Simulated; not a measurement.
# AgBiTeSe: convergence with k mesh

AgBiTeSe:

```
Bi Te Ag Se
1.0
     4.20219    0.00000    0.00000
     0.00000    4.20219    0.00000
     0.00000    0.00000    6.29225
Bi Te Ag Se
1 1 1 1
Direct
  0.49869 0.49603 0.49649
  0.49516 0.50997 0.99173
  0.99254 0.00172 0.99833
  0.99878 0.99813 0.50036
```

The cell comes from a database or a generator and needn't be the stable form of this composition.

The cell isn't the ideal one: atoms moved at random, drawn with an rms of 0.05 Å.

- Program: an electronic-structure code
- Task: convergence study
- Functional: PBE
- Potentials or basis: PseudoDojo standard (PBE files)
- Cutoff: 1170 eV
- Density cutoff: 4680 eV
- k mesh: 2 × 2 × 2
- Occupations: gaussian, width 0.05 eV
- Spin: no spin polarisation

These are the settings of the first run; the series varies k mesh, with any setting tied to it.

Hardware: 2 threads of Intel(R) Xeon(R) 6975P-C (Granite Rapids), with other jobs on the host.

```
     k mesh  energy less the tightest run, at zero smearing (meV/atom)  pressure (GPa)  largest force (eV/Å)  SCF cycles  CPU time (s)  peak memory (GiB)
  2 × 2 × 2                                                     428.36            2.50                 0.700          11             5               0.64
  3 × 3 × 2                                                     114.24            0.59                 0.108          12           8.9               0.62
  4 × 4 × 3                                                     -18.64           -0.13                 0.115           9            19               0.74
  5 × 5 × 3                                                      -6.00           -0.11                 0.115           9            29               0.82
  6 × 6 × 4                                                      -1.57           -0.13                 0.104          10            56                1.1
  7 × 7 × 5                                                      10.48            0.06                 0.080          10            90                1.5
  9 × 9 × 6                                                       0.08           -0.08                 0.114          10           170                2.5
10 × 10 × 7                                                       0.00           -0.15                 0.094           9           250                3.3
```

Against the tightest run, the energy stays within 1 meV/atom from 9 × 9 × 6 on; the pressure stays within 0.1 GPa from 9 × 9 × 6 on. Not settled before the last step: the largest force (to 0.005 eV/Å). Meshes of other sizes hit other points, so gaps and Fermi surfaces needn't settle smoothly. The tightest run that finished is the yardstick and may itself not be fully converged.

Caveat, for the tightest run too: spin-orbit coupling is left out, which moves the levels of the heavy elements.
